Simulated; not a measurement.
# CuF2 (P2_1/c): energies of magnetic orders

Which of a few magnetic orders of CuF2 (P2_1/c) is lowest at one geometry?

Method: DFT PBE+U (U_eff = 4 eV on Cu 3d), scalar-relativistic, plane waves, PAW.

The runs add the D3(BJ) dispersion term to the functional named.

## 1. The structure to begin with

It takes space group P2_1/c (No. 14, monoclinic). The conventional cell has a = 3.389 Å, b = 4.543 Å, c = 5.357 Å, α = 90.00°, β = 120.23°, γ = 90.00°. Cu (site symmetry -1) is surrounded by 4 F at 1.93 to 1.95 Å. F (site symmetry 1) is surrounded by 2 Cu at 1.93 to 1.95 Å.

As a file:

```xyz
6
Lattice="3.3887 0.0000 0.0539 0.0000 4.5432 0.0000 -2.7703 0.0000 4.5855" Properties=species:S:1:pos:R:3 pbc="T T T"
Cu    0.0000    0.0000    0.0000
Cu   -1.3852    2.2716    2.2927
F     0.0630    1.3800    1.3462
F     1.9405    3.6516    1.0004
F     0.5553    3.1632    3.2932
F    -1.3221    0.8916    3.6390
```

This cell comes from an earlier session at PBE+U (U_eff = 4 eV on Cu 3d): 11.879 Å³/atom at 0.07 GPa, on a 8×4×4 mesh.

## 2. Coarse mesh, to find the state of the open shells

input.yaml

```yaml
crystal:
  lattice:
    - [3.3886729904, 0.0, 0.0539243697]
    - [0.0, 4.543206285, 0.0]
    - [-2.7703348001, 0.0, 4.5854784222]
  atoms:
    - { symbol: Cu, position: [0.0, 0.0, 0.0], spin: 1.0 }
    - { symbol: Cu, position: [0.0, 0.5, 0.5], spin: -1.0 }
    - { symbol: F, position: [0.2561458229, 0.3037419879, 0.2905698172] }
    - { symbol: F, position: [0.7438541771, 0.8037419879, 0.2094301828] }
    - { symbol: F, position: [0.7438541771, 0.6962580121, 0.7094301828] }
    - { symbol: F, position: [0.2561458229, 0.1962580121, 0.7905698172] }
basis:
  ecutwfc: 420
  ecutrho_ratio: 4
kpoints:
  mp_grid: { grid: [5, 3, 3] }
hamiltonian:
  xc: pbe
  hubbard: { sites: [{ species: Cu, l: d, u_eff: 4.0 }] }
  dispersion: d3bj
scf:
  occupations: { method: gaussian, width: 0.05 }
output:
  forces: true
  stress: true
  eigenvalues: true
  populations: true
  hubbard: { sites: [{ species: Cu, l: d }] }
magnetization:
  spin_polarized: true
```

Started as:

```bash
$ dft run input.yaml --threads 8 --pin off --max-ram 22528MiB --backend cpu --events-out ev --progress --plain --runs-dir out
```

The program printed (excerpt; [...] marks lines left out):

```text
Warning: RAYON_NUM_THREADS=8 ignored (pool sized by the plan → 8); use --threads N
Cu: projections on atomic orbitals take those of the free atom [Ne] 3s2 3p6 3d10 4s1, of charge +0.00 (hamiltonian.pseudopotentials.projection_atoms); the dataset's partial waves leave at most 2.0e-6 of an orbital's norm unspanned inside its sphere
F: projections on atomic orbitals take those of the free atom [He] 2s2 2p5, of charge +0.00 (hamiltonian.pseudopotentials.projection_atoms); the dataset's partial waves leave at most 1.6e-8 of an orbital's norm unspanned inside its sphere
[...]
Pseudopotentials: kind: paw
Pseudopotential: Cu, paw, valence charge 19, recommended cutoff 420 eV (normal), Cu.paw
[...]
     4      F      7.6140     0.0025
     5      F      7.6140    -0.0025
  spilling = 0.004064 (of n_electrons = 66.000000)
--- Occupation matrices: 2 shells (run DFT+U table (all-electron-ortho-atomic); ε = 5.41e-3) ---
  Cu0 d_3D: site group Ci (-1)
  Cu0 d_3D up     Tr n = 4.9661  λ = 0.989 0.989 0.995 0.996 0.997  [2× yz 0.31 Ag(1.00) | 3× z2 0.31 Ag(1.00)]
  Cu0 d_3D dn     Tr n = 4.2386  λ = 0.258 0.989 0.996 0.997 0.998  [yz 0.54 Ag(1.00) | xy 0.42 Ag(1.00) | 3× z2 0.32 Ag(1.00)]
  Cu1 d_3D: site group Ci (-1)
  Cu1 d_3D up     Tr n = 4.2386  λ = 0.258 0.989 0.996 0.997 0.998  [yz 0.54 Ag(1.00) | xy 0.42 Ag(1.00) | 3× z2 0.32 Ag(1.00)]
  Cu1 d_3D dn     Tr n = 4.9661  λ = 0.989 0.989 0.995 0.996 0.997  [2× yz 0.31 Ag(1.00) | 3× z2 0.31 Ag(1.00)]
  Tr n, λ and their labels are of the run-group-symmetrised matrices; stabiliser: 4 of 8 elements of G0×{1,Θ} (closed), max defect 6.8e-7 at τ = 1.1e-3
```

Run time: 2.4 s. Hardware: 8 threads of Arm Neoverse V2, shared host; peak memory 0.52 GiB.

Result: volume 11.879 Å³/atom, pressure -0.18 GPa, mesh gap 2.21 eV, moments in the atoms' spheres Cu 0.75, -0.75 μB.

## 3. Antiferromagnetic, in the cell as typed

Edit input.yaml of step 2 so:

```diff
@@ -16,3 +16,3 @@
 kpoints:
-  mp_grid: { grid: [5, 3, 3] }
+  mp_grid: { grid: [8, 4, 4] }
 hamiltonian:
@@ -23,2 +23,3 @@
   occupations: { method: gaussian, width: 0.05 }
+  lower_state_search: "off"
 output:
@@ -31 +32,7 @@
   spin_polarized: true
+checkpoint:
+  read: start.run
+  write: ck
+  compress: false
+  write_wavefunctions: false
+  write_every: 100000
```

start.run holds the state that an earlier run reached from these same starting moments.

Started as:

```bash
$ dft run input.yaml --threads 8 --pin off --max-ram 22528MiB --backend cpu --events-out ev --progress --plain --runs-dir out
```

The program printed:

```text
Warning: RAYON_NUM_THREADS=8 ignored (pool sized by the plan → 8); use --threads N
Cu: projections on atomic orbitals take those of the free atom [Ne] 3s2 3p6 3d10 4s1, of charge +0.00 (hamiltonian.pseudopotentials.projection_atoms); the dataset's partial waves leave at most 2.0e-6 of an orbital's norm unspanned inside its sphere
F: projections on atomic orbitals take those of the free atom [He] 2s2 2p5, of charge +0.00 (hamiltonian.pseudopotentials.projection_atoms); the dataset's partial waves leave at most 1.6e-8 of an orbital's norm unspanned inside its sphere
Engine: dft, aarch64-unknown-linux-gnu
Pseudopotentials: kind: paw
Pseudopotential: Cu, paw, valence charge 19, recommended cutoff 420 eV (normal), Cu.paw
Pseudopotential: F, paw, valence charge 7, recommended cutoff 420 eV (normal), F.paw
Functional definition: PBE
  parameter kappa = 0.804
  parameter beta = 0.06672455060314922
  exchange = pbe_x(kappa = kappa, mu = beta*pi^2/3)
  correlation = pbe_c(beta = beta)
Crystal: 6 atoms, lattice volume = 71.274 Å³
Basis set: ecut = 420 eV, 1385 PW (Γ), exchange–correlation on 48×64×72 points (8 copies of the dense FFT grid, shifted against one another)
Bands: 41, of which v1, the nominal top of the filled ones, is band 33 counted from 1 (32 counted from 0)
Symmetry: 2 space group operations
Space group: P-1 (ITA 2), of the structure as read, at distance tolerance 4.1e-5 Å
Magnetic group: BNS 14.79 (UNI 86), of the structure as read, at distance tolerance 4.1e-5 Å
k-points: 68 of 128
Non-local potential: Cu, projectors of the file, l = 0: 3, l = 1: 2, l = 2: 3, l = 3: 1
Non-local potential: F, projectors of the file, l = 0: 2, l = 1: 2, l = 2: 1
PAW form: soft (Blöchl's): semilocal exchange-correlation on the pseudo side does not see the compensation charge
PAW one-centre angular grid: Cu, 590 points (default); XC on 64 Gauss nodes
PAW one-centre angular grid: F, 110 points (default); XC on 64 Gauss nodes
Initial density: read from a saved state, or passed on in memory by an earlier SCF of this step, an earlier step, the calling program or the single point that the run made first
Stability of the state it starts from, as read at its close in the collinear treatment: not read negative (Ritz values of 1 − χ₀K, real part plus size of imaginary part, from 0.40 to 0.90, by its mixing steps under the symmetry group of the SCF that read it); its run was given moments
Starting moments: Σ|m| = 2 μB on 2 of 6 sites; this step starts from the density that it was given
Initial wavefunctions: pseudopotential atomic-orbital guess
Functional: x = pbe(κ = 0.804, μ = 0.2195149727645171), c = pbe(β = 0.06672455060314922)
iter 1 solved again at ethr=2.31e-7 eV; its pass at ethr=3.10e-3 eV (dr2=1.53e-4 eV) is discarded
SCF iter   1: F=—  HF=-16481.482866 eV  |F-HF|=—  |Δ(HF+E_count)|=         —  Δρ=7.47e-6 (↑7.40e-6 ↓7.47e-6)  dr2=2.92e-8  dr2_m=2.03e-9  M=0.000 μB ∫|m|=1.850 μB  β_m=0.30  ethr=2.31e-7  ⟨swp⟩=3.0  Hψ=34591  notcnv=0
eigensolver tolerance schedule: the retry pair's looser diagonalisation over-reported the residual by 5235.42 of it (diagonalisation noise at 0.64 of the residual, at the tolerance the schedule requests for it); recorded, not acted on — ethr = c·dr2/N_el stays at c = 1.0e-1
preconditioner: auto → Resta (q_TF=auto, 2.694 Å⁻¹)  ε∞=4.7  [insulator: Δε(μ)=2.061 eV  Ē_g=16.102 eV  σ=0.050 eV  W_gap=1.00  n_scr=22 (ndim 8)  ℏωp=31.1 eV  f_vac=0.184  D(μ)=0.00/eV (n_scr^D=0)  ε∞_Penn≈4.7]
spin=Collinear: Resta preconditioning applied to the charge; magnetization (m = ρ↑ − ρ↓) channel mixes plain (no charge-response kernel on spin).
SCF iter   2: F=—  HF=-16481.482866 eV  |F-HF|=—  |Δ(HF+E_count)|=   3.81e-8  Δρ=5.27e-6 (↑5.26e-6 ↓5.27e-6)  dr2=1.40e-8  dr2_m=1.25e-9  M=0.000 μB ∫|m|=1.850 μB  β_m=0.53  ethr=4.42e-11  ⟨swp⟩=6.2  Hψ=24166  notcnv=0
SCF iter   3: F=-16481.482866 eV  HF=-16481.482866 eV  |F-HF|=3.33e-9  |Δ(HF+E_count)|=   7.58e-8  Δρ=2.80e-6 (↑2.61e-6 ↓2.80e-6)  dr2=5.71e-9  dr2_m=8.63e-10  M=0.000 μB ∫|m|=1.850 μB  ethr=2.12e-11  ⟨swp⟩=2.0  Hψ=15566  notcnv=0
SCF 1 converged in 3 iterations: F = -16481.482866 eV  dr2 = 5.71e-9
SCF converged after 3 iterations
Magnetization: 0.0000 μB (33.0000 up, 33.0000 down)
Absolute magnetization: 1.8273 μB (∫|ρ↑−ρ↓|, with the PAW one-centre terms)
Spin contamination: 0.9598 ħ² per cell (⟨S²⟩ above its minimum at these occupations)
Per-site moments (μB) at R_I (Å): [(0.7462111692066458, 0.795661108971571), (-0.7462106770547465, 0.795661108971571), (0.002155478010149493, 0.7956611089715713), (-0.0021557130114908864, 0.7956611089715712), (0.0021554780101492262, 0.795661108971571), (-0.002155713011490739, 0.795661108971571)]
Free energy (F): -16481.482866 eV
Harris-Foulkes:  -16481.482866 eV  (|F-HF|=3.33e-9)
Internal energy: -16481.482866 eV  (E = F + TS)
E sigma→0 (E₀):  -16481.482866 eV
Fermi energy:    5.503062 eV
--- Per-component energies (eV) ---
  E_band       = -1259.002877
  E_kinetic    = 1411.682952
  E_local      = -12754.619628  (includes V_loc(G=0)·N_el)
  E_nonlocal   = 1074.103909
  E_hartree    = 5416.494481
  E_xc         = -492.144265
  E_vxc        = -631.900876  (∫ρ·V_xc dr)
  E_hubbard    = 0.977055  (on-site DFT+U / exact-exchange correction)
  E_vhub       = -34.864507  (the Hubbard potential's part of the band-sum identity)
  E_paw        = -4122.748230  (= ΣΔE_a)
  E_vpaw       = -1156.409324  (= ΣTr[D̂ρ^β])
  E_aug_tail   = 0.008984  (compensation charges beyond the density's cutoff)
  E_ewald      = -7014.390408
  E_disp       = -0.847716  (pairwise vdW)
  E_smearing   = -0.000000  (= −TS)
  E_closure    = 0.000000  (closes the sum)
  Σ components = -16481.482866   (vs F -16481.482866, Δ=0.00e0)
--- Forces (eV/Å), atoms counted from 1 ---
  atom   1  Cu     0.00000000     0.00000000     0.00000000
  atom   2  Cu     0.00000000     0.00000000     0.00000000
  atom   3  F     -0.06001605    -0.01696749    -0.02015605
  atom   4  F      0.06001629    -0.01696759     0.02015612
  atom   5  F      0.06001605     0.01696749     0.02015605
  atom   6  F     -0.06001629     0.01696759    -0.02015612
  max |Σ_I F_I| component: 0.00e0 eV/Å
--- Stress (GPa, compression-positive) ---
       -0.279830       0.000010      -0.023128
        0.000009      -0.184435       0.000010
       -0.023231       0.000010      -0.078934
  P = ⅓ Tr σ = -0.1811 GPa (-1.811 kbar)
--- Band table (eV; the first three rows and the last of 136) ---
  k-point 0 ↑: bands = ["-107.1809", "-106.1674", "-65.0900", "-65.0151", "-63.7654", "-63.7458", "-63.4631", "-63.1192", "-17.2727", "-16.5452", "-16.5163", "-16.4979", "-1.5843", "-1.3360", "-0.4144", "-0.0364", "0.3906", "0.8309", "1.1663", "1.2384", "1.5726", "1.7132", "1.8134", "1.8339", "2.2202", "2.6392", "2.9382", "2.9998", "3.0216", "3.3340", "3.4803", "4.0990", "4.3915", "6.9721", "8.8893", "14.2876", "14.5303", "15.0674", "18.4795", "19.2326", "19.4827"]
  k-point 1 ↑: bands = ["-107.1809", "-106.1674", "-65.0900", "-65.0151", "-63.7654", "-63.7458", "-63.4631", "-63.1192", "-17.1770", "-16.6774", "-16.5244", "-16.4678", "-1.3691", "-1.1761", "-0.2353", "0.0176", "0.4147", "0.5409", "0.8256", "1.0266", "1.1445", "1.5775", "2.0006", "2.1804", "2.4502", "2.7347", "2.7600", "2.8431", "3.1954", "3.3610", "3.4592", "3.9949", "4.2957", "6.9070", "9.6907", "13.2808", "14.5947", "15.5029", "18.7128", "18.9773", "19.4639"]
  k-point 2 ↑: bands = ["-107.1810", "-106.1675", "-65.0900", "-65.0151", "-63.7654", "-63.7459", "-63.4631", "-63.1192", "-16.9377", "-16.9360", "-16.5290", "-16.4579", "-1.2658", "-0.4631", "-0.4327", "0.1952", "0.2396", "0.3754", "0.4932", "0.8418", "0.9248", "1.3139", "2.0758", "2.4667", "2.5440", "2.7046", "2.8197", "3.0284", "3.0576", "3.1060", "3.7298", "3.9560", "4.0993", "6.8347", "11.3967", "11.4658", "15.2315", "15.2637", "18.5765", "18.5835", "20.7422"]
  k-point 67 ↓: bands = ["-107.1810", "-106.1675", "-65.0899", "-65.0157", "-63.7653", "-63.7465", "-63.4637", "-63.1197", "-16.6978", "-16.6884", "-16.6839", "-16.6332", "-1.4599", "-0.6266", "-0.3833", "0.2045", "0.3769", "0.4740", "0.9278", "1.0592", "1.4381", "1.5189", "1.6985", "1.7771", "1.8642", "2.3547", "2.4235", "2.7872", "2.8055", "3.0581", "3.4611", "3.5131", "4.4729", "6.8994", "14.0483", "14.1689", "14.9174", "14.9443", "18.3642", "18.3762", "18.8671"]
Occupation matrices written to <dir>
--- Löwdin populations: 6 sites ---
  site symbol       q [e]    m [muB]
     0     Cu     17.6378     0.7176
     1     Cu     17.6378    -0.7176
     2      F      7.6140     0.0025
     3      F      7.6140    -0.0025
     4      F      7.6140     0.0025
     5      F      7.6140    -0.0025
  spilling = 0.004064 (of n_electrons = 66.000000)
--- Occupation matrices: 2 shells (run DFT+U table (all-electron-ortho-atomic); ε = 4.96e-3) ---
  Cu0 d_3D: site group Ci (-1)
  Cu0 d_3D up     Tr n = 4.9661  λ = 0.989 0.989 0.995 0.996 0.997  [2× yz 0.31 Ag(1.00) | 3× z2 0.31 Ag(1.00)]
  Cu0 d_3D dn     Tr n = 4.2386  λ = 0.258 0.989 0.996 0.997 0.998  [yz 0.54 Ag(1.00) | xy 0.42 Ag(1.00) | 3× z2 0.32 Ag(1.00)]
  Cu1 d_3D: site group Ci (-1)
  Cu1 d_3D up     Tr n = 4.2386  λ = 0.258 0.989 0.996 0.997 0.998  [yz 0.54 Ag(1.00) | xy 0.42 Ag(1.00) | 3× z2 0.32 Ag(1.00)]
  Cu1 d_3D dn     Tr n = 4.9661  λ = 0.989 0.989 0.995 0.996 0.997  [2× yz 0.31 Ag(1.00) | 3× z2 0.31 Ag(1.00)]
  Tr n, λ and their labels are of the run-group-symmetrised matrices; stabiliser: 4 of 8 elements of G0×{1,Θ} (closed), max defect 7.8e-7 at τ = 1.1e-3
```

It took 2.8 s on 8 threads of Arm Neoverse V2, shared host; peak memory 0.73 GiB.

Result: volume 11.879 Å³/atom, pressure -0.18 GPa, gap on the mesh 2.06 eV, moments in the atoms' spheres Cu 0.75, -0.75 μB.

In this order, neighbours among magnetic atoms: 2 of 6 parallel, 0 of 4 parallel (shell by shell, nearest first).

## 4. Coarse mesh, to find the state of the open shells

input.yaml

```yaml
crystal:
  lattice:
    - [2.7703348001, 0.0, -4.5854784222]
    - [0.0, 4.543206285, 0.0]
    - [4.0070111807, 0.0, 4.6933271616]
  atoms:
    - { symbol: Cu, position: [0.0, 0.0, 0.0], spin: 1.0 }
    - { symbol: Cu, position: [-0.5, 0.5, 0.0], spin: -1.0 }
    - { symbol: F, position: [-0.1624969057, 0.3037419879, 0.1280729115] }
    - { symbol: F, position: [0.1624969057, 0.8037419879, 0.3719270885] }
    - { symbol: F, position: [-0.3375030943, 0.6962580121, 0.3719270885] }
    - { symbol: F, position: [-0.6624969057, 0.1962580121, 0.1280729115] }
    - { symbol: Cu, position: [0.5, 0.0, 0.5], spin: -1.0 }
    - { symbol: Cu, position: [0.0, 0.5, 0.5], spin: 1.0 }
    - { symbol: F, position: [0.3375030943, 0.3037419879, 0.6280729115] }
    - { symbol: F, position: [0.6624969057, 0.8037419879, 0.8719270885] }
    - { symbol: F, position: [0.1624969057, 0.6962580121, 0.8719270885] }
    - { symbol: F, position: [-0.1624969057, 0.1962580121, 0.6280729115] }
basis:
  ecutwfc: 420
  ecutrho_ratio: 4
kpoints:
  mp_grid: { grid: [3, 3, 3] }
hamiltonian:
  xc: pbe
  hubbard: { sites: [{ species: Cu, l: d, u_eff: 4.0 }] }
  dispersion: d3bj
scf:
  occupations: { method: gaussian, width: 0.05 }
output:
  forces: true
  stress: true
  eigenvalues: true
  populations: true
  hubbard: { sites: [{ species: Cu, l: d }] }
magnetization:
  spin_polarized: true
```

Started as:

```bash
$ dft run input.yaml --threads 8 --pin off --max-ram 22528MiB --backend cpu --events-out ev --progress --plain --runs-dir out
```

The program printed (excerpt; [...] marks lines left out):

```text
Warning: RAYON_NUM_THREADS=8 ignored (pool sized by the plan → 8); use --threads N
Cu: projections on atomic orbitals take those of the free atom [Ne] 3s2 3p6 3d10 4s1, of charge +0.00 (hamiltonian.pseudopotentials.projection_atoms); the dataset's partial waves leave at most 2.0e-6 of an orbital's norm unspanned inside its sphere
[...]
  Cu6 d_3D up     Tr n = 4.2396  λ = 0.260 0.989 0.996 0.997 0.998  [yz 0.54 Ag(1.00) | 4× z2 0.24 Ag(1.00)]
  Cu6 d_3D dn     Tr n = 4.9665  λ = 0.989 0.990 0.995 0.996 0.997  [5× z2 0.20 Ag(1.00)]
  Cu7 d_3D: site group Ci (-1)
  Cu7 d_3D up     Tr n = 4.9665  λ = 0.989 0.990 0.995 0.996 0.997  [5× z2 0.20 Ag(1.00)]
  Cu7 d_3D dn     Tr n = 4.2396  λ = 0.260 0.989 0.996 0.997 0.998  [yz 0.54 Ag(1.00) | 4× z2 0.24 Ag(1.00)]
  Tr n, λ and their labels are of the run-group-symmetrised matrices; stabiliser: 8 of 16 elements of G0×{1,Θ} (closed), max defect 4.9e-6 at τ = 3.0e-3
```

It took 4.7 s on 8 threads of Arm Neoverse V2, shared host; peak memory 0.89 GiB.

Result: volume 11.879 Å³/atom, pressure -0.20 GPa, gap on the mesh 2.30 eV, moments in the atoms' spheres Cu 0.75, -0.75 μB.

[end of part 1 of 3]
